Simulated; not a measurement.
LaAs₂

The computed numbers are results of r²SCAN, scalar-relativistic (no spin polarisation) in a plane-wave PAW code at 500 eV, 6×4×4 k-mesh, Gaussian smearing of 0.05 eV. The datasets are the program's generated set soft_2.

```yaml
crystal:
  lattice:
    - [4.25950, 0.00000, 0.00268]
    - [0.00000, 6.97939, 0.00000]
    - [-3.06693, 0.00000, 10.27755]
  atoms:
    - { symbol: As, position: [0.46622, 0.34993, 0.16950] }
    - { symbol: As, position: [0.53378, 0.84993, 0.33050] }
    - { symbol: As, position: [0.53378, 0.65007, 0.83050] }
    - { symbol: As, position: [0.46622, 0.15007, 0.66950] }
    - { symbol: As, position: [0.28563, 0.62290, 0.45113] }
    - { symbol: As, position: [0.71437, 0.12290, 0.04887] }
    - { symbol: As, position: [0.71437, 0.37710, 0.54887] }
    - { symbol: As, position: [0.28563, 0.87710, 0.95113] }
    - { symbol: La, position: [0.91197, 0.68588, 0.13964] }
    - { symbol: La, position: [0.08803, 0.18588, 0.36036] }
    - { symbol: La, position: [0.08803, 0.31412, 0.86036] }
    - { symbol: La, position: [0.91197, 0.81412, 0.63964] }
```

The chain of runs began from a structure of the Materials Project database, expanded in volume; all values here are this work's own. Such entries can be computed or ordered models and not known phases.

Cell and atoms are those of this level's equilibrium.

Path: Γ–Z–D–B–Γ–A–E–Z–C2–Y2–Γ, with Γ = (0.000, 0.000, 0.000), Z = (0.000, 0.500, 0.000), D = (0.000, 0.500, 0.500), B = (0.000, 0.000, 0.500), A = (-0.500, 0.000, 0.500), E = (-0.500, 0.500, 0.500), C2 = (-0.500, 0.500, 0.000), Y2 = (-0.500, 0.000, 0.000) in reciprocal vectors of the calculation's cell.

Task: Is it a metal or an insulator, and if it has a gap, where are the band edges on this path?

Result: An insulator with a gap of 0.32 eV on the path, the valence band topping at Y2 and the conduction band bottoming at D; the smallest direct gap is 0.99 eV.

Bands as a text map, energy in eV from the Fermi level (dashes), each leg drawn with the same width:
```
  2.79 |***************************************************
  2.57 |***************************************************
  2.36 |***************************************************
  2.14 |************************* ***   ******* ***********
  1.93 |****       *********** ***** * **    **************
  1.71 |  **       *    ****  ***   ******* ****  ******** 
  1.50 |*********** *  ******  *         * ***         ** *
  1.29 |****   *****************          *          ** ***
  1.07 |* *             *********   ***            ** *** *
  0.86 |***              *****  ****   *        ******   **
  0.64 |* **         ********           ***  ***          *
  0.43 |    ****    *                      **              
  0.21 |        ****                                       
  0.00 |---------------------------------------------------
 -0.21 |                                            ***    
 -0.43 |                 **    *     **         ** *       
 -0.64 |**            ***  **** ** **  **      * ***   ****
 -0.86 |****        **   ******** *      *   **     *******
 -1.07 |  **********     **   ***  *      ***    ***   **  
 -1.29 |  ***************    ** *** *************   ***  * 
 -1.50 |************    *****  ** ***     ***    *******  *
 -1.71 |**      *************** *    *****   *********   **
 -1.93 |********      *************      *****        *****
 -2.14 |*****  ***         *** *   *    *    **  **********
 -2.36 |   *      ****    *   **    *****      ****** *    
 -2.57 |***      ***  **************** ***   ******    ****
 -2.79 |*********   ********************  ***  *** ****  **
 -3.00 |*************  *********      *    *     **********
        Γ    Z    D    B    Γ    A    E    Z    C    Y    Γ
```

Scalar-relativistic only: spin–orbit splittings of the heavy atoms' levels are missing.

Time and hardware: a run of the r2SCAN single point behind this (12 atoms in its input) took 3.3 min on 4 threads of Intel Xeon Platinum 8259CL (Skylake/Cascade Lake), with a peak memory of 4 GiB. The command was `dft run input.yaml --threads 4 --pin off --max-ram 8192MiB --backend cpu --events-out ev --progress --plain --runs-dir out`. The host was shared, and the program was a development build.
